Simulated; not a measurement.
## Stress against strain in ScAg

```xyz
2
Lattice="3.4120 0.0000 0.0000 0.0000 3.4120 0.0000 0.0000 0.0000 3.4120" Properties=species:S:1:pos:R:3 pbc="T T T"
Sc    1.7060    1.7060    1.7060
Ag    0.0000    0.0000    0.0000
```

Atom numbers follow the list: Sc1, Ag2.

Conventional cell: a = 3.412 Å, b = 3.412 Å, c = 3.412 Å, α = 90.00°, β = 90.00°, γ = 90.00°. Sc (atom 1) has 8 Ag at 2.95 Å as nearest neighbours. Ag (atom 2) is surrounded by 8 Sc at 2.95 Å.

The cell is COD entry 1509537, as deposited and not checked against the literature; nothing was relaxed.

Method: DFT, PBEsol, all-electron LAPW, scalar-relativistic.

The runs use a Γ-centred 10×10×10 k mesh, Fermi–Dirac smearing of 0.05 eV, basis error target 0.5 meV/atom, no spin polarisation.

The strain is applied along the Cartesian axes of the cell as listed (γ is the engineering shear, twice εxy = εyz = εzx). Fractional coordinates are held (clamped ions).

σ is the change of stress from the unstrained cell, whose pressure is -2.17 GPa (positive in compression); in σ tension is positive, so slopes are stress–strain coefficients at that pressure. In a metal the k mesh adds noise.

Only quantities that a quadratic follows smoothly over the whole series are listed; rougher ones are left out.

```csv
γ,σxy (GPa)
-0.0200,-0.88
0.0000,0.00
0.0100,0.39
0.0200,0.78
```

Question: Fit the series and read off the stiffness at zero strain.

Answer: Least-squares fits y = p0 + p1 x + p2 x² to the rows give σxy (GPa): p1 = 41.4, p2 = -110. So C44 (clamped ions) = 41 GPa.

Question: One run, at γ = -0.0100, is withheld. Predict its row.

Answer: The fits give -0.43; the run gave -0.42.

Time and hardware: 5 timed runs behind this (inputs of 2 atoms) took 9.9 to 28 s of wall time each (median 27 s), on one thread of Arm Neoverse V1 or Intel Xeon 6975P-C (Granite Rapids). Launch command: `dft run input.yaml --threads 1 --pin off --max-ram 3072MiB --backend cpu --events-out ev --progress --plain --runs-dir out`. The hosts were shared, and the program was a development build.
